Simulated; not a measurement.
# AgI: strain and displacement

```
CELL_PARAMETERS angstrom
4.58000 0.00000 0.00000
0.00000 4.58000 0.00000
0.00000 0.00000 6.00000
ATOMIC_POSITIONS crystal
Ag 0.00000 0.00000 0.00000
Ag 0.50000 0.50000 0.00000
I 0.50000 0.00000 0.30000
I 0.00000 0.50000 0.70000
```

Atoms are numbered in the order listed.

The cell is COD entry 1509387, as deposited and not checked against the literature; nothing was relaxed.

No spin–orbit coupling, which matters for the heavy atoms here.

The calculation used an electronic-structure code, DFT, PBEsol, all-electron PAW with datasets made for the crystal, scalar-relativistic.

Settings: a Γ-centred 5×5×4 k mesh, Fermi–Dirac smearing of 0.01 eV, cutoff 240 eV (chosen by the program for this cell), no spin polarisation.

The unchanged cell is at -2.22 GPa.

x, y and z are the Cartesian axes of the cell as listed; fractional coordinates follow a strain, and an engineering shear is twice the off-diagonal strain component.

**Question.** With this change (equal xy, yz and zx engineering shear strains of -3 %), what becomes of the energy and stress and forces and gap?

**Answer.** Energy change +4 meV/atom; stress change (xx, yy, zz, yz, xz, xy) 0.10, 0.10, 0.11, 0.63, 0.63, 0.08 GPa, compression positive; change of the force on Ag1 (-0.081, 0.081, 0.000) eV/Å; gap on the k mesh 1.18 → 1.11 eV.

**Question.** With this change (equal xy, yz and zx engineering shear strains of -1 %), what becomes of the energy and stress and forces and gap?

**Answer.** Energy change under 1 meV/atom; stress change (xx, yy, zz, yz, xz, xy) 0.01, 0.01, 0.01, 0.21, 0.21, 0.02 GPa, compression positive; change of the force on I4 (-0.028, -0.028, -0.002) eV/Å; gap on the k mesh 1.18 → 1.16 eV.

With equal xy, yz and zx engineering shear strains of +2 %: energy change +2 meV/atom; stress change (xx, yy, zz, yz, xz, xy) 0.04, 0.04, 0.05, -0.41, -0.41, -0.04 GPa, compression positive; change of the force on I3 (-0.060, -0.060, 0.007) eV/Å; gap on the k mesh 1.18 → 1.14 eV.

**Question.** With this change (equal xy, yz and zx engineering shear strains of -2 %), what becomes of the energy and stress and forces and gap?

**Answer.** Energy change +2 meV/atom; stress change (xx, yy, zz, yz, xz, xy) 0.04, 0.04, 0.05, 0.42, 0.42, 0.05 GPa, compression positive; change of the force on I3 (0.055, 0.055, 0.006) eV/Å; gap on the k mesh 1.18 → 1.14 eV.

With equal xy, yz and zx engineering shear strains of +1 %: energy change under 1 meV/atom; stress change (xx, yy, zz, yz, xz, xy) 0.01, 0.01, 0.01, -0.21, -0.21, -0.02 GPa, compression positive; change of the force on I4 (0.029, 0.029, -0.002) eV/Å; gap on the k mesh 1.18 → 1.16 eV.

**Question.** With this change (equal xy, yz and zx engineering shear strains of +3 %), what becomes of the energy and stress and forces and gap?

**Answer.** Energy change +4 meV/atom; stress change (xx, yy, zz, yz, xz, xy) 0.10, 0.10, 0.11, -0.62, -0.62, -0.07 GPa, compression positive; change of the force on I3 (-0.092, -0.092, 0.016) eV/Å; gap on the k mesh 1.18 → 1.13 eV.

Time and hardware: 7 timed runs behind this (inputs of 4 atoms) needed 9.1 to 36 s of wall time each (median 12 s), on one thread of various Arm Neoverse and Intel Xeon processors. Launch command: `dft run input.yaml --threads 1 --pin off --max-ram 6144MiB --backend cpu --events-out ev --progress --plain --runs-dir out`. The hosts were shared with other jobs. The program was a development build.
